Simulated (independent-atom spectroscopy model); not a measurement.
Calculated for a thin film: kinematic factor at the mean atomic weight, Rutherford cross section in the laboratory frame with L'Ecuyer screening, area = atoms × cross section. Energy loss, isotope splitting and nuclear resonances are left out, resolution is ideal, and atoms about as light as the ion give no peak. Conditions: 3 MeV ⁷Li ions, scattering angle 170°.

Question: Every element of the compound shows at least one peak. Which elements are present, and in what ratio?

| energy (keV) | relative intensity |
| --- | --- |
| 337 | 4.2 |
| 1817 | 100.0 |

In this model the signal per atom, relative to the largest, is 0.0424 for the peak at 337, 1.00 for the peak at 1817.

Answer: FeN. Assignments: 337 N, 1817 Fe. Intensity over signal per atom gives N 4.2/0.0424 ≈ 100, Fe 100.0/1.00 ≈ 100, in the ratio 1 : 1.
